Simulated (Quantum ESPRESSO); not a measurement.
# AlBW (Cmcm) in Quantum ESPRESSO: reference runs

Reference runs on AlBW: the cell as given and a disturbed copy.

Program: Quantum ESPRESSO 7.5. These are calculated values, not measurements. Logs are shortened: lines on timing, memory, paths and dates and some standing lists are left out, and cuts for length are marked.

**1. Starting point**

Symmetry: Cmcm, No. 63, orthorhombic system. The conventional cell has a = 3.206 Å, b = 13.917 Å, c = 3.104 Å, α = 90.00°, β = 90.00°, γ = 90.00°. Around W (site symmetry m2m) lie 6 B at 2.36 Å and 4 Al at 2.70 Å. Al (site symmetry m2m) has 1 B at 2.30 Å and 4 Al at 2.63 Å as nearest neighbours. B (site symmetry m2m) has 2 B at 1.83 Å as nearest neighbours.

The cell comes from a database or a generator and needn't be the stable form of this composition.

**2. Single point, PBE**

Contents of pw.in:

```
&CONTROL
  calculation = 'scf'
  prefix = 'pwscf'
  outdir = './tmp'
  pseudo_dir = './pseudo'
  tprnfor = .true.
  tstress = .true.
  disk_io = 'low'
/
&SYSTEM
  ibrav = 0
  celldm(1) = 8
  nat = 6
  ntyp = 3
  ecutwfc = 55
  ecutrho = 440
  nbnd = 28
  occupations = 'smearing'
  smearing = 'fd'
  degauss = 0.00367493
/
&ELECTRONS
  conv_thr = 1.2d-09
  electron_maxstep = 120
  mixing_beta = 0.5
/
ATOMIC_SPECIES
W    183.8400 W_pbe_v1.2.uspp.F.UPF
Al    26.9815 Al.pbe-n-kjpaw_psl.1.0.0.UPF
B     10.8100 b_pbe_v1.4.uspp.F.UPF
CELL_PARAMETERS alat
  0.3786492353064  -1.6437545959617   0.0000000000000
  0.3786492353064   1.6437545959617   0.0000000000000
  0.0000000000000   0.0000000000000   0.7333189114244
ATOMIC_POSITIONS crystal
W      0.9095817500    0.0904182500    0.2500000000
W      0.0904182500    0.9095817500    0.7500000000
Al     0.3001384700    0.6998615300    0.7500000000
Al     0.6998615300    0.3001384700    0.2500000000
B      0.4654847100    0.5345152900    0.7500000000
B      0.5345152900    0.4654847100    0.2500000000
K_POINTS automatic
9 9 9 0 0 0
```

Contents of pp_density.in:

```
&INPUTPP
  prefix = 'pwscf'
  outdir = './tmp'
  filplot = 'density.dat'
  plot_num = 0
/
&PLOT
  nfile = 1
  filepp(1) = 'density.dat'
  iflag = 3
  output_format = 6
  fileout = 'density.cube'
/
```

Contents of pp_potential.in:

```
&INPUTPP
  prefix = 'pwscf'
  outdir = './tmp'
  filplot = 'potential.dat'
  plot_num = 11
/
&PLOT
  nfile = 1
  filepp(1) = 'potential.dat'
  iflag = 3
  output_format = 6
  fileout = 'potential.cube'
/
```

Potentials or basis: SSSP 1.3 efficiency PBE.

The run is started by

```
> OMP_NUM_THREADS=1 mpirun -n 2 pw.x -nk 2 -in pw.in > pw.out
> OMP_NUM_THREADS=1 mpirun -n 1 pp.x -in pp_density.in > pp_density.out
> OMP_NUM_THREADS=1 mpirun -n 1 pp.x -in pp_potential.in > pp_potential.out
```

pw.out:

```text
This program is part of the open-source Quantum ESPRESSO suite
     for quantum simulation of materials; please cite
         "P. Giannozzi et al., J. Phys.:Condens. Matter 21 395502 (2009);
         "P. Giannozzi et al., J. Phys.:Condens. Matter 29 465901 (2017);
         "P. Giannozzi et al., J. Chem. Phys. 152 154105 (2020);
     in publications or presentations arising from this work. More details at

     file Al.pbe-n-kjpaw_psl.1.0.0.UPF: wavefunction(s)  3S 3P renormalized
     Message from routine setup:
     using ibrav=0 with symmetry is DISCOURAGED, use correct ibrav instead

     K-points division:     npool     =       2
     Subspace diagonalization in iterative solution of the eigenvalue problem:
     a serial algorithm will be used

     G-vector sticks info
     --------------------
     sticks:   dense  smooth     PW     G-vecs:    dense   smooth      PW
     Sum        2795    1397    455                72741    25675    4741

     Using Slab Decomposition

     bravais-lattice index     =            0
     lattice parameter (alat)  =       8.0000  a.u.
     unit-cell volume          =     467.3765 (a.u.)^3
     number of atoms/cell      =            6
     number of atomic types    =            3
     number of electrons       =        40.00
     number of Kohn-Sham states=           28
     kinetic-energy cutoff     =      55.0000  Ry
     charge density cutoff     =     440.0000  Ry
     scf convergence threshold =      1.2E-09
     mixing beta               =       0.5000
     number of iterations used =            8  plain     mixing
     Exchange-correlation=  SLA  PW   PBX  PBC
                           (   1   4   3   4   0   0   0)

     celldm(1)=   8.000000  celldm(2)=   0.000000  celldm(3)=   0.000000
     celldm(4)=   0.000000  celldm(5)=   0.000000  celldm(6)=   0.000000

     crystal axes: (cart. coord. in units of alat)
               a(1) = (   0.378649  -1.643755   0.000000 )
               a(2) = (   0.378649   1.643755   0.000000 )
               a(3) = (   0.000000   0.000000   0.733319 )

     reciprocal axes: (cart. coord. in units 2 pi/alat)
               b(1) = (  1.320483 -0.304182  0.000000 )
               b(2) = (  1.320483  0.304182 -0.000000 )
               b(3) = ( -0.000000  0.000000  1.363663 )

     PseudoPot. # 1 for W  read from file:
     W_pbe_v1.2.uspp.F.UPF
     Pseudo is Ultrasoft + core correction, Zval = 14.0
     Generated by new atomic code, or converted to UPF format
     Using radial grid of  923 points,  8 beta functions with:
                l(1) =   0
                l(2) =   0
                l(3) =   0
                l(4) =   1
                l(5) =   1
                l(6) =   2
                l(7) =   2
                l(8) =   3
     Q(r) pseudized with  6 coefficients,  rinner =    1.350   1.350   1.350
                                                       1.350   1.350   1.350
                                                       1.350

     PseudoPot. # 2 for Al read from file:
     Al.pbe-n-kjpaw_psl.1.0.0.UPF
     Pseudo is Projector augmented-wave + core cor, Zval =  3.0
     Generated using "atomic" code by A. Dal Corso  v.5.1
     Shape of augmentation charge: PSQ
     Using radial grid of 1135 points,  6 beta functions with:
                l(1) =   0
                l(2) =   0
                l(3) =   1
                l(4) =   1
                l(5) =   2
                l(6) =   2
     Q(r) pseudized with 0 coefficients

     PseudoPot. # 3 for B  read from file:
     b_pbe_v1.4.uspp.F.UPF
     Pseudo is Ultrasoft + core correction, Zval =  3.0
     Generated by new atomic code, or converted to UPF format
     Using radial grid of  781 points,  4 beta functions with:
                l(1) =   0
                l(2) =   0
                l(3) =   1
                l(4) =   1
     Q(r) pseudized with  8 coefficients,  rinner =    1.100   1.100   1.100

     atomic species   valence    mass     pseudopotential
     W                14.00   183.84000     W ( 1.00)
     Al                3.00    26.98150     Al( 1.00)
     B                 3.00    10.81000     B ( 1.00)

      8 Sym. Ops., with inversion, found ( 4 have fractional translation)

   Cartesian axes

     site n.     atom                  positions (alat units)
         1        W      tau(   1) = (   0.3786492  -1.3465038   0.1833297  )
         2        W      tau(   2) = (   0.3786492   1.3465038   0.5499892  )
         3        Al     tau(   3) = (   0.3786492   0.6570466   0.5499892  )
         4        Al     tau(   4) = (   0.3786492  -0.6570466   0.1833297  )
         5        B      tau(   5) = (   0.3786492   0.1134693   0.5499892  )
         6        B      tau(   6) = (   0.3786492  -0.1134693   0.1833297  )

     number of k points=   125  Fermi-Dirac smearing, width (Ry)=  0.0037

     Number of k-points >= 100: set verbosity='high' to print them.

     Dense  grid:    72741 G-vectors     FFT dimensions: (  96,  96,  40)

     Smooth grid:    25675 G-vectors     FFT dimensions: (  64,  64,  30)

     Initial potential from superposition of free atoms

     starting charge      39.7942, renormalised to      40.0000

     negative rho (up, down):  1.255E-01 0.000E+00
     Starting wfcs are   42 randomized atomic wfcs
     Checking if some PAW data can be deallocated...

     Self-consistent Calculation

     iteration #  1     ecut=    55.00 Ry     beta= 0.50
     Davidson diagonalization with overlap
     ethr =  1.00E-02,  avg # of iterations =  2.4

     negative rho (up, down):  1.301E-01 0.000E+00

     total energy              =    -410.05257197 Ry
     estimated scf accuracy    <       0.42828116 Ry

     iteration #  2     ecut=    55.00 Ry     beta= 0.50
     Davidson diagonalization with overlap
     ethr =  1.07E-03,  avg # of iterations =  2.6

     negative rho (up, down):  1.330E-01 0.000E+00

     total energy              =    -410.16205385 Ry
     estimated scf accuracy    <       0.21672082 Ry

     iteration #  3     ecut=    55.00 Ry     beta= 0.50
     Davidson diagonalization with overlap
     ethr =  5.42E-04,  avg # of iterations =  2.0

     negative rho (up, down):  1.344E-01 0.000E+00

     total energy              =    -410.19765751 Ry
     estimated scf accuracy    <       0.05766001 Ry

     iteration #  4     ecut=    55.00 Ry     beta= 0.50
     Davidson diagonalization with overlap
     ethr =  1.44E-04,  avg # of iterations =  2.5

     negative rho (up, down):  1.368E-01 0.000E+00

     total energy              =    -410.20747484 Ry
     estimated scf accuracy    <       0.00489536 Ry

     iteration #  5     ecut=    55.00 Ry     beta= 0.50
     Davidson diagonalization with overlap
     ethr =  1.22E-05,  avg # of iterations =  4.6

     negative rho (up, down):  1.374E-01 0.000E+00

     total energy              =    -410.20798256 Ry
     estimated scf accuracy    <       0.00013676 Ry

     iteration #  6     ecut=    55.00 Ry     beta= 0.50
     Davidson diagonalization with overlap
     ethr =  3.42E-07,  avg # of iterations =  4.3

     negative rho (up, down):  1.374E-01 0.000E+00

     total energy              =    -410.20801642 Ry
     estimated scf accuracy    <       0.00001441 Ry

     iteration #  7     ecut=    55.00 Ry     beta= 0.50
     Davidson diagonalization with overlap
     ethr =  3.60E-08,  avg # of iterations =  2.1

     negative rho (up, down):  1.373E-01 0.000E+00

     total energy              =    -410.20801950 Ry
     estimated scf accuracy    <       0.00000170 Ry

     iteration #  8     ecut=    55.00 Ry     beta= 0.50
     Davidson diagonalization with overlap
     ethr =  4.26E-09,  avg # of iterations =  2.6

     negative rho (up, down):  1.373E-01 0.000E+00

     total energy              =    -410.20801985 Ry
     estimated scf accuracy    <       0.00000002 Ry

     iteration #  9     ecut=    55.00 Ry     beta= 0.50
     Davidson diagonalization with overlap
     ethr =  5.27E-11,  avg # of iterations =  5.2

     negative rho (up, down):  1.373E-01 0.000E+00

     total energy              =    -410.20801987 Ry
     estimated scf accuracy    <          1.8E-09 Ry

     iteration # 10     ecut=    55.00 Ry     beta= 0.50
     Davidson diagonalization with overlap
     ethr =  4.59E-12,  avg # of iterations =  2.3

     negative rho (up, down):  1.373E-01 0.000E+00

     End of self-consistent calculation

     Number of k-points >= 100: set verbosity='high' to print the bands.

     the Fermi energy is    16.8704 ev

!    total energy              =    -410.20801987 Ry
     estimated scf accuracy    <          4.0E-10 Ry
     smearing contrib. (-TS)   =      -0.00072875 Ry
     internal energy E=F+TS    =    -410.20729113 Ry

     The total energy is F=E-TS. E is the sum of the following terms:
     one-electron contribution =    -103.08538554 Ry
     hartree contribution      =      72.33545148 Ry
     xc contribution           =     -94.09311157 Ry
     ewald contribution        =    -215.97000232 Ry
     one-center paw contrib.   =     -69.39424318 Ry

     convergence has been achieved in  10 iterations

     negative rho (up, down):  1.373E-01 0.000E+00

     Forces acting on atoms (cartesian axes, Ry/au):

     atom    1 type  1   force =     0.00000000    0.00142327    0.00000000
     atom    2 type  1   force =    -0.00000000   -0.00142327    0.00000000
     atom    3 type  2   force =    -0.00000000    0.00362358    0.00000000
     atom    4 type  2   force =     0.00000000   -0.00362358   -0.00000000
     atom    5 type  3   force =    -0.00000000   -0.00291944    0.00000000
     atom    6 type  3   force =    -0.00000000    0.00291944    0.00000000

     Total force =     0.006882     Total SCF correction =     0.000135

     Computing stress (Cartesian axis) and pressure

     negative rho (up, down):  1.373E-01 0.000E+00
          total   stress  (Ry/bohr**3)                   (kbar)     P=       37.96
   0.00025459  -0.00000000   0.00000000           37.45       -0.00        0.00
  -0.00000000   0.00027421   0.00000000           -0.00       40.34        0.00
   0.00000000   0.00000000   0.00024542            0.00        0.00       36.10

=------------------------------------------------------------------------------=
   JOB DONE.
=------------------------------------------------------------------------------=
```

Wall time 2.9 min (2 MPI ranks of Arm Neoverse V1, shared host); peak memory 0.84 GiB.

What came out:

```
Free energy            : -5581.1644 eV
Pressure               : 3.8 GPa
Largest force          : 0.093 eV/Å
Band gap on the k mesh : none (metal or under the smearing width)
```

Forces on the atoms (eV/Å):
```
W    0.000  0.037  0.000
W    0.000 -0.037  0.000
Al   0.000  0.093  0.000
Al   0.000 -0.093  0.000
B    0.000 -0.075  0.000
B    0.000  0.075  0.000
```

**3. Single point, PBE (atoms moved at random, drawn with an rms of 0.05 Å)**

Contents of pw.in:

```
&CONTROL
  calculation = 'scf'
  prefix = 'pwscf'
  outdir = './tmp'
  pseudo_dir = './pseudo'
  tprnfor = .true.
  tstress = .true.
  disk_io = 'nowf'
/
&SYSTEM
  ibrav = 0
  nat = 6
  ntyp = 3
  ecutwfc = 55
  ecutrho = 440
  nbnd = 28
  occupations = 'smearing'
  smearing = 'fd'
  degauss = 0.00367493
/
&ELECTRONS
  conv_thr = 1.2d-09
  electron_maxstep = 120
  mixing_beta = 0.5
/
ATOMIC_SPECIES
W    183.8400 W_pbe_v1.2.uspp.F.UPF
Al    26.9815 Al.pbe-n-kjpaw_psl.1.0.0.UPF
B     10.8100 b_pbe_v1.4.uspp.F.UPF
CELL_PARAMETERS angstrom
   1.6029803700   -6.9586997800    0.0000000000
   1.6029803700    6.9586997800    0.0000000000
   0.0000000000    0.0000000000    3.1044452500
ATOMIC_POSITIONS crystal
W      0.9177710000    0.0925690000    0.2498140000
W      0.0948270000    0.9170090000    0.7392340000
Al     0.3093800000    0.7049380000    0.7592120000
Al     0.6969300000    0.3030990000    0.2476950000
B      0.4508650000    0.5225740000    0.7577090000
B      0.5225790000    0.4593520000    0.2677890000
K_POINTS automatic
9 9 9 0 0 0
```

Potentials or basis: SSSP 1.3 efficiency PBE.

The run is started by

```
> OMP_NUM_THREADS=1 mpirun -n 2 pw.x -nk 2 -in pw.in > pw.out
```

It took 7.3 min on 2 MPI ranks of Arm Neoverse V1, shared host; peak memory 1.2 GiB.

Results (log left out):

```yaml
Free_energy: -5581.0333 eV
Pressure: 6.2 GPa
Largest_force: 1.288 eV/Å
Band_gap_on_the_k_mesh: none (metal or under the smearing width)
```

Forces in eV/Å, atoms in the order of the input:
```
W   -0.534  1.164  0.140
W   -0.502 -0.415  0.864
Al  -0.138  0.513 -0.269
Al   0.155 -0.457  0.058
B    0.551 -0.359  0.065
B    0.469 -0.446 -0.858
```

Stress tensor (GPa, compression positive):
```
 5.64 -0.28 -0.36
-0.28  7.93 -0.06
-0.36 -0.06  5.05
```

Levels at points of the mesh, in eV from the Fermi level:
```tsv
k point	band 17	band 18	band 19	band 20	band 21	band 22	band 23	band 24
(0.00, 0.00, 0.00)	-3.15	-0.65	-0.06	0.29	0.97	1.20	1.95	2.27
```

Spin-orbit coupling is left out, which matters for the levels of W.
